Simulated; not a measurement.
# InGa$_{3}$N$_{4}$: how the free axis answers a strain

InGa$_{3}$N$_{4}$, P3m1, a = 3.264 Å, c = 10.713 Å. The structure is a Materials Project entry; whether it is the stable form wasn't checked. The program: PBEsol, PAW, 420 eV, Γ-centred 12×12×4 mesh on 8 atoms, Gaussian smearing 0.02 eV; no spin polarisation. Series: biaxial strain in the a-b plane, c and atoms relaxed; x is the strain in per cent. y is the change of c in per cent of 10.713 Å.

| x (%) | y (%) |
| --- | --- |
| -2.0 | ? |
| -1.0 | 0.54 |
| 0.0 | 0.00 |
| 1.0 | -0.54 |
| 2.0 | -1.07 |

Q: Fit y = c1 x + c2 x² to the other rows, say what c1 measures, and predict the missing y.

A: Least squares on the rows shown. y = −0.5391 x + 0.001818 x². With no stress along c, c1 = −2C13/C33 = -0.539. At x = -2.0 the fit asked for gives 1.09 %. The run gave 1.07 %, so the fit is 0.02 % too high, a small miss on the scale of the series. The form still works here, 33 % of the fitted range beyond its end.

Cost: 5 runs of about 3.6 core-minutes in all, on AMD EPYC 9R45 (Zen 5) (shared hosts).